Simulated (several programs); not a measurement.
**Many methods on one cell: MgBr2 (P-3m1)**

A 3-atom cell of MgBr2 started from a crystallographic database, relaxed with r2SCAN+rVV10 in the unnamed code, was computed with several methods. It is trigonal, P-3m1 (No. 164); a = 3.827 Å, c = 6.270 Å in the conventional setting, 26.51 Å³ an atom. Mg has 6 Br at 2.67 Å; Br has 3 Mg at 2.67 Å. The values are computed, spin-unpolarised, and not measurements.

```
Mg Br
1.0
     3.82723    0.00000    0.00000
    -1.91361    3.31448    0.00000
     0.00000    0.00000    6.27047
Mg Br
1 2
Direct
  0.00000 0.00000 0.00000
  0.33333 0.66667 0.23920
  0.66667 0.33333 0.76080
```

Gaps and times are for a single point on this cell; volume and bulk modulus come from each method's own relaxation or energy curve at fixed shape, which is too stiff where a cell has free coordinates or axes. Times are rough, from shared hosts (Arm Neoverse N1; Arm Neoverse V1; NVIDIA H100 80GB HBM3), and each method has its own mesh and cell size. A double dagger marks a value from a curve with shape and coordinates held. PM6 (MOPAC), PM7 (MOPAC), GFN1-xTB (tblite), GFN2-xTB (tblite) treat a cluster of cells at its zone centre, which samples few k points: where these miss a band edge, the gap comes out too large for that reason alone. Gaps from k meshes are read at a limited set of points (mesh, symmetry points, PBE's band edges), so each method's own least gap may be somewhat smaller. xTB and the PM methods were fitted mostly to molecules, and can miss a solid's gap by electronvolts. Minimal bases can be far off for gaps. Times of the plane-wave ladder aren't listed, since it ran on unlike processors and cards. Curves at held shape can't give the bulk modulus of a layered or molecular crystal, so none is listed. GLLB-SC's gap includes the derivative discontinuity. G0W0 is at finite bands, cutoff and mesh. d marks a direct gap, i an indirect one (no mark: not told apart), a dash a value that wasn't computed or didn't pass its checks.

```json
{"method": "PBE-D3(BJ)", "kind": "semilocal", "gap (eV)": "–", "own volume (Å³/atom)": "26.44", "bulk modulus (GPa)": "–", "atoms computed": "3", "processor time": "–"}
{"method": "r2SCAN+rVV10", "kind": "semilocal", "gap (eV)": "–", "own volume (Å³/atom)": "26.51", "bulk modulus (GPa)": "–", "atoms computed": "3", "processor time": "–"}
{"method": "PBE-D4", "kind": "semilocal", "gap (eV)": "–", "own volume (Å³/atom)": "26.75", "bulk modulus (GPa)": "–", "atoms computed": "3", "processor time": "–"}
{"method": "light PBE (260 eV and a coarse mesh)", "kind": "light plane-wave", "gap (eV)": "4.41 d", "own volume (Å³/atom)": "–", "bulk modulus (GPa)": "–", "atoms computed": "3", "processor time": "1.6 s"}
{"method": "LDA", "kind": "semilocal", "gap (eV)": "4.01 d", "own volume (Å³/atom)": "–", "bulk modulus (GPa)": "–", "atoms computed": "3", "processor time": "–"}
{"method": "GFN1-xTB (tblite)", "kind": "tight binding", "gap (eV)": "2.87", "own volume (Å³/atom)": "27.42‡", "bulk modulus (GPa)": "–", "atoms computed": "cluster", "processor time": "–"}
{"method": "GFN2-xTB (tblite)", "kind": "tight binding", "gap (eV)": "5.54", "own volume (Å³/atom)": "27.38‡", "bulk modulus (GPa)": "–", "atoms computed": "cluster", "processor time": "–"}
{"method": "PBE", "kind": "semilocal", "gap (eV)": "4.36 d", "own volume (Å³/atom)": "–", "bulk modulus (GPa)": "–", "atoms computed": "3", "processor time": "–"}
{"method": "PM6 (MOPAC)", "kind": "semi-empirical", "gap (eV)": "6.18", "own volume (Å³/atom)": "–", "bulk modulus (GPa)": "–", "atoms computed": "cluster", "processor time": "–"}
{"method": "PM7 (MOPAC)", "kind": "semi-empirical", "gap (eV)": "7.86", "own volume (Å³/atom)": "28.46‡", "bulk modulus (GPa)": "–", "atoms computed": "cluster", "processor time": "–"}
{"method": "PBE/SZV (CP2K)", "kind": "small basis", "gap (eV)": "3.13 d", "own volume (Å³/atom)": "–", "bulk modulus (GPa)": "–", "atoms computed": "3", "processor time": "–"}
{"method": "PBE+SOC", "kind": "semilocal", "gap (eV)": "4.23 d", "own volume (Å³/atom)": "–", "bulk modulus (GPa)": "–", "atoms computed": "3", "processor time": "–"}
{"method": "PBE/DZVP (CP2K)", "kind": "small basis", "gap (eV)": "4.23 d", "own volume (Å³/atom)": "28.73‡", "bulk modulus (GPa)": "–", "atoms computed": "3", "processor time": "–"}
{"method": "r2SCAN", "kind": "semilocal", "gap (eV)": "5.20 d", "own volume (Å³/atom)": "–", "bulk modulus (GPa)": "–", "atoms computed": "3", "processor time": "–"}
{"method": "PBE/single zeta (GPAW)", "kind": "small basis", "gap (eV)": "4.11 d", "own volume (Å³/atom)": "–", "bulk modulus (GPa)": "–", "atoms computed": "3", "processor time": "–"}
{"method": "PBE0", "kind": "hybrid", "gap (eV)": "6.29 d", "own volume (Å³/atom)": "–", "bulk modulus (GPa)": "–", "atoms computed": "3", "processor time": "–"}
{"method": "HSE06", "kind": "hybrid", "gap (eV)": "5.59 d", "own volume (Å³/atom)": "–", "bulk modulus (GPa)": "–", "atoms computed": "3", "processor time": "–"}
{"method": "G0W0@PBE0 (180 eV screening cutoff)", "kind": "many-body", "gap (eV)": "7.37", "own volume (Å³/atom)": "–", "bulk modulus (GPa)": "–", "atoms computed": "3", "processor time": "–"}
{"method": "Hartree-Fock", "kind": "exact exchange", "gap (eV)": "12.54 d", "own volume (Å³/atom)": "–", "bulk modulus (GPa)": "–", "atoms computed": "3", "processor time": "–"}
{"method": "G0W0@HSE06 (180 eV screening cutoff)", "kind": "many-body", "gap (eV)": "7.16", "own volume (Å³/atom)": "–", "bulk modulus (GPa)": "–", "atoms computed": "3", "processor time": "–"}
{"method": "DDH-PBE0", "kind": "hybrid", "gap (eV)": "6.62 d", "own volume (Å³/atom)": "–", "bulk modulus (GPa)": "–", "atoms computed": "3", "processor time": "–"}
{"method": "GLLB-SC (GPAW)", "kind": "model potential", "gap (eV)": "7.52", "own volume (Å³/atom)": "–", "bulk modulus (GPa)": "–", "atoms computed": "3", "processor time": "–"}
{"method": "r2SCAN0", "kind": "hybrid", "gap (eV)": "6.78 d", "own volume (Å³/atom)": "–", "bulk modulus (GPa)": "–", "atoms computed": "3", "processor time": "–"}
{"method": "G0W0@r2SCAN (260 eV screening cutoff)", "kind": "many-body", "gap (eV)": "7.05", "own volume (Å³/atom)": "–", "bulk modulus (GPa)": "–", "atoms computed": "3", "processor time": "–"}
{"method": "HSE06+SOC", "kind": "hybrid", "gap (eV)": "5.44 d", "own volume (Å³/atom)": "–", "bulk modulus (GPa)": "–", "atoms computed": "3", "processor time": "–"}
{"method": "G0W0@LDA (140 eV screening cutoff)", "kind": "many-body", "gap (eV)": "6.38", "own volume (Å³/atom)": "–", "bulk modulus (GPa)": "–", "atoms computed": "3", "processor time": "–"}
{"method": "G0W0@PBE (220 eV screening cutoff)", "kind": "many-body", "gap (eV)": "6.64", "own volume (Å³/atom)": "–", "bulk modulus (GPa)": "–", "atoms computed": "3", "processor time": "–"}
```

Against HSE06 (5.59 eV) and with closed or daggered gaps left aside, the nearest gap at the points sampled is that of GFN2-xTB (tblite) (-0.05 eV) and the farthest that of Hartree-Fock (+6.95 eV). HSE06 is only a yardstick of convenience: for gaps this wide it usually falls short of measured ones, so a larger value can be the better one.

Only the rows marked +SOC include spin-orbit coupling.
